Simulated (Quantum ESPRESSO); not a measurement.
## Si under changes of volume

One of the cells (20.165 Å³/atom); the others are scaled copies at fixed shape and fractional positions:

```
CELL_PARAMETERS angstrom
0.00000 2.72185 2.72185
2.72185 0.00000 2.72185
2.72185 2.72185 0.00000
ATOMIC_POSITIONS crystal
Si 0.50000 0.50000 0.50000
Si 0.75000 0.75000 0.75000
```

| Item | Value |
| --- | --- |
| Program | Quantum ESPRESSO 7.5 |
| Functional | PBE |
| Potentials or basis | SSSP 1.3 efficiency PBE |
| Cutoff | 748 eV |
| Density cutoff | 5987 eV |
| k mesh | 8 × 8 × 8 |
| Occupations | fermi-dirac, width 0.05 eV |
| Spin | no spin polarisation |

```csv
volume (Å³/atom),energy over the lowest point (meV/atom),pressure (GPa),gap on the mesh (eV)
18.955,34.66,8.0,0.52
19.358,17.76,5.5,0.56
19.761,?,?,?
20.165,0.98,1.3,0.63
20.568,0.00,-0.5,0.66
20.971,3.30,-2.1,0.69
21.375,10.47,-3.6,0.72
```

Problem. What does the run at 19.761 Å³/atom give?

Solution. Energy over the lowest point 6.73 meV/atom; pressure 3.3 GPa; gap on the mesh 0.60 eV.

Worked out: A Birch-Murnaghan fit of order 3 (a polynomial in V^(-2/3)) to the other rows has its minimum at 20.45 Å³/atom with B0 = V·E''(V) = 89 GPa and B' = 4.3. It gives 6.73 meV/atom at 19.761 Å³/atom, against the run's 6.73, and -dE/dV = 3.3 GPa, against 3.3. A straight line through the other rows of the gap, of slope 1.66 eV per unit of ln V, gives 0.59 eV, against the run's 0.60.

Energies are extrapolated to zero smearing.

A mesh can miss the band edges.

Timing: 7 timed runs behind this (PBE single point; inputs of 2 atoms) took 9.4 to 10 s of wall time each (median 9.9 s), on one thread of Arm Neoverse V2. Launch command: `OMP_NUM_THREADS=1 pw.x -in pw.in > pw.out`. The hosts were shared with other jobs, which can slow a run.
